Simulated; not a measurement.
**Na2CdCl4: field gradients at two levels of theory**

Cell: a Materials Project structure (computed, not necessarily an observed phase), taken as it stands.

```cif
data_Na2CdCl4
_symmetry_space_group_name_H-M 'Pbam'
_symmetry_Int_Tables_number 55
_cell_length_a 7.0048
_cell_length_b 11.9426
_cell_length_c 3.9302
_cell_angle_alpha 90.000
_cell_angle_beta 90.000
_cell_angle_gamma 90.000
loop_
_atom_site_label
_atom_site_type_symbol
_atom_site_symmetry_multiplicity
_atom_site_Wyckoff_symbol
_atom_site_fract_x
_atom_site_fract_y
_atom_site_fract_z
Na Na 4 h 0.0880 0.6835 0.5000
Cd Cd 2 a 0.5000 0.5000 0.0000
Cl7 Cl 4 h 0.7480 0.5438 0.5000
Cl9 Cl 4 g 0.1259 0.2044 0.0000
```

One atom of each set is listed.

First run. Level of theory: DFT, PBE, plane waves and PAW, scalar-relativistic, 420 eV cutoff, Γ-centred 4×3×7 k-points, Fermi–Dirac smearing 0.02 eV.

```tsv
site	V_zz (10²¹ V/m²)	η
Na	0.41	0.81
Cd	-3.70	0.62
Cl7	-6.14	0.25
Cl9	5.67	0.03
```

Second run. The same atoms and settings, except that the functional is r2SCAN and the cutoff is 500 eV.

(1) What does the second run give?

Results:

(1) 

| site | V_zz | η | change of V_zz |
| --- | --- | --- | --- |
| Na | 0.45 | 0.72 | +0.04 |
| Cd | -3.99 | 0.58 | -0.29 |
| Cl7 | -5.57 | 0.28 | +0.57 |
| Cl9 | 5.09 | 0.04 | -0.58 |

The largest change of V_zz is on Cl9, from 5.67 to 5.09. In per cent, |V_zz| changes by +8 on Cd, -10 to -9 on Cl (all sites that start above 0.5).

Without spin–orbit coupling (the program notes it for Cd) the gradients can shift by some per cent, and by up to a factor of two, as the program warns.

Cost: of two timed runs behind this (inputs of 14 atoms), the shorter took 52 s of wall time and the longer 2 min, on one thread of Arm Neoverse V1. Launch command: `dft run input.yaml --threads 1 --pin off --max-ram 2560MiB --backend cpu --events-out ev --progress --plain --runs-dir out`. The hosts were shared, and the program was a development build.
